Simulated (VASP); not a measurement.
Crystal: HBr.

```
Br H
1.0
     0.00000    2.82000    3.03150
     2.77750    0.00000    3.03150
     2.77750    2.82000    0.00000
Br H
1 1
Direct
  0.50000 0.50000 0.50000
  0.00000 0.00000 0.00000
```

- Program: VASP 6.6.1
- Task: single point
- Functional: r2SCAN
- Potentials or basis: VASP PAW PBE potentials, release 64 (Br, H_h)
- Cutoff: 1400 eV
- k mesh: 8 × 8 × 8
- Occupations: gaussian, width 0.02 eV
- Spin: no spin polarisation

On this cell: pressure -8.0 GPa; largest force under 0.003 eV/Å; band gap on the k mesh none (metal or under the smearing width).

The same run follows on a disturbed copy (grid = ENCUT=1400 k=8x8x8 ISMEAR=0 SIGMA=0.02 PREC=Accurate EDIFF=1e-08 LREAL=False ADDGRID=False LASPH=True; atoms moved at random, drawn with an rms of 0.1 Å):

```
Br H
1.0
     0.00000    2.82000    3.03150
     2.77750    0.00000    3.03150
     2.77750    2.82000    0.00000
Br H
1 1
Cartesian
  2.7747 2.8847 3.0588
  0.0644 -0.0755 -0.0551
```

Q: What does the disturbed cell give?

A: The energy (extrapolated to zero smearing) moves by -31.3 meV/atom; pressure -8.0 GPa; largest force 0.716 eV/Å; band gap on the k mesh none (metal or under the smearing width).

Forces on the atoms (eV/Å):
```
Br  -0.337  0.617  0.133
H    0.337 -0.617 -0.133
```

Stress tensor (GPa, compression positive):
```
-10.03  -0.21  -0.11
 -0.21  -9.61   0.21
 -0.11   0.21  -4.49
```

The energy falls, though the first cell shows no forces: that form is unstable against this distortion, unless noise or another electronic state is at work.

Caveats: the PAW data sets were made with another functional, which shifts forces and pressure a little.

Run times: of two timed runs behind this (r2SCAN single point; inputs of 2 atoms), the shorter needed 10 min of wall time and the longer 28 min, on one MPI rank of Intel Xeon Platinum 8488C (Sapphire Rapids). Launch command: `mpirun -np 1 vasp_std > vasp.out`. The hosts were shared, so the times are rough.
